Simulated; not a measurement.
TiSi: the effect of functional

TiSi:

```
Ti Si
1.0
     1.81618   -2.11762    0.00000
     1.81618    2.11762    0.00000
     0.00000    0.00000    3.80393
Ti Si
1 1
Direct
  0.50000 0.50000 0.00000
  0.00000 0.00000 0.50000
```

The cell comes from a database or a generator and needn't be the stable form of this composition.

Alike in all runs:

```yaml
Program: an electronic-structure code
Potentials_or_basis: built-in PAW
k_mesh: 6 × 6 × 4
Occupations: fermi-dirac, width 0.05 eV
Spin: no spin polarisation
```

```csv
functional,cutoff,pressure (GPa)
LDA,420 eV (not typed: the program's choice for these potentials),-8.0
PBEsol,420 eV (not typed: the program's choice for these potentials),?
RPBE,420 eV (not typed: the program's choice for these potentials),2.9
revPBE,420 eV (not typed: the program's choice for these potentials),2.1
BLYP,420 eV (not typed: the program's choice for these potentials),6.1
r2SCAN,500 eV (not typed: the program's choice for these potentials),-1.8
HSE06,420 eV (not typed: the program's choice for these potentials),-2.3
PBE0,420 eV (not typed: the program's choice for these potentials),-2.7
r2SCAN0,500 eV (not typed: the program's choice for these potentials),-3.7
```

What does the run with functional PBEsol give?

Pressure -4.4 GPa.

Caveats: all runs use coarse meshes; the PAW data sets come from PBE, with cores solved anew for the run's functional, which leaves a small shift of forces and pressure; the thresholds are loose for stress (some runs).

Runs at the PBE level aren't shown here.

Timing: 9 timed runs behind this (inputs of 2 atoms) took 1.5 s to 2.4 min of wall time each (median 1.9 s), on 2 threads of Arm Neoverse V1. For example: BLYP band structure, 1.5 s; PBEsol band structure, 1.5 s; LDA band structure, 1.8 s; r2SCAN band structure, 3.2 s; PBE0 single point, 22 s; HSE06 band structure, 2.4 min. Each time covers all that its run computed. The hosts were shared with other jobs. The program was a development build.
